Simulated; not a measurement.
## ZrO₂: do the settings matter for the field gradients?

This input was run with an electronic-structure code:

```yaml
crystal:
  lattice:
    - [5.059, 0.0, 0.0]
    - [0.0, 5.2097, 0.0]
    - [-0.7450854049, 0.0, 5.122394892]
  atoms:
    - { symbol: Zr, position: [0.2753, 0.0365, 0.2101] }
    - { symbol: Zr, position: [0.7247, 0.5365, 0.2899] }
    - { symbol: Zr, position: [0.7247, 0.9635, 0.7899] }
    - { symbol: Zr, position: [0.2753, 0.4635, 0.7101] }
    - { symbol: O, position: [0.0827, 0.3585, 0.3176] }
    - { symbol: O, position: [0.9173, 0.8585, 0.1824] }
    - { symbol: O, position: [0.9173, 0.6415, 0.6824] }
    - { symbol: O, position: [0.0827, 0.1415, 0.8176] }
    - { symbol: O, position: [0.4436, 0.7595, 0.4903] }
    - { symbol: O, position: [0.5564, 0.2595, 0.0097] }
    - { symbol: O, position: [0.5564, 0.2405, 0.5097] }
    - { symbol: O, position: [0.4436, 0.7405, 0.9903] }
kpoints:
  mp_grid: { grid: [4, 4, 4] }
scf:
  occupations: { method: fermi_dirac, width: 0.02 }
hamiltonian:
  xc: pbe
  pseudopotentials: { kind: paw }
  hubbard: { sites: [{ species: Zr, l: d, u_eff: 8.0 }], double_counting: fll }
output:
  forces: true
  stress: true
  populations: true
  efg:
    quadrupole_moments_barn: { Zr: -0.176, O: -0.02558 }
    contact_densities: true
  write_density: true
  write_potential: true
  elf: true
  volumetric_format: npy
basis:
  ecutrho_ratio: 4
```

```sh
dft run input.yaml --threads 1 --pin off --max-ram 2560MiB --backend cpu --events-out ev --progress --plain --runs-dir out
```

It converged. Of its output the block on the nuclei alone is shown, without the SCF iterations, energies, forces and stress (one atom of each set):

```
--- PAW observables at the nuclei: V_zz in 10²¹ V/m², potentials from the cell's mean, atoms counted from 1 ---
  atom   1  Zr V_zz =    +7.715853   η = 0.3861   by run symmetry: allowed   C_q = -32.8361 MHz
            electrostatic potential = -5925.398595 V   contact ρ = 490539.611402 e/Å³
  atom   5  O  V_zz =    -2.465271   η = 0.3095   by run symmetry: allowed   C_q = +1.5248 MHz
            electrostatic potential = -629.984568 V   contact ρ = 2156.261528 e/Å³
  atom   9  O  V_zz =    -1.234584   η = 0.6968   by run symmetry: allowed   C_q = +0.7636 MHz
            electrostatic potential = -629.472506 V   contact ρ = 2156.020969 e/Å³
```

(1) Can these gradients be trusted, and how do they compare with a run on standard settings?

Answers

(1) As results of these settings, within the limits told below. Against the standard input the change is `hamiltonian.hubbard`: not typed → {sites: [{species: Zr, l: d, u_eff: 8.0}], double_counting: fll}; `basis.ecutrho_ratio`: not typed → 4. A site carries the number of its first atom; V_zz in 10²¹ V/m².

```
site  atom  V_zz standard  η standard  V_zz here  η here
  Zr     1           7.51        0.44       7.72    0.39
  O5     5           1.61        0.70      -2.47    0.31
  O9     9          -1.29        0.52      -1.23    0.70
```

The largest change of V_zz along a kept axis is on Zr, from 7.51 to 7.72. The whole tensor moves most on O5, by 1.37 along its most changed direction. In per cent, |V_zz| changes by +3 on Zr, -4 on O (all sites that start above 0.5, bar those whose gradient vanishes or changes sign or whose main axis turns by over 40°). Where |V_zz| stays above 0.1 and the axes keep their order, η moves most on O9, from 0.52 to 0.70. On O5 the largest principal value lies along another axis in the second run, so the two V_zz can't be compared directly. Its pressure is 23 GPa, against 11 GPa in the reference run. SCF iterations: 7 and 9.

On the reference run: At this cell the PBE pressure is 11 GPa, so with PBE the cell would grow if it were relaxed. The entry's cell may itself be off. The largest force is 0.3 eV/Å, so the atoms aren't at the calculated equilibrium and relaxing them would move these values. Without spin–orbit coupling (the program notes it for Zr) the gradients can shift by some per cent, and by up to a factor of two, as the program warns.

Run times: of two timed runs behind this (inputs of 12 atoms), the shorter took 19 s of wall time and the longer 28 s, on one thread of Arm Neoverse V2. The hosts were shared with other jobs. The program was a development build.
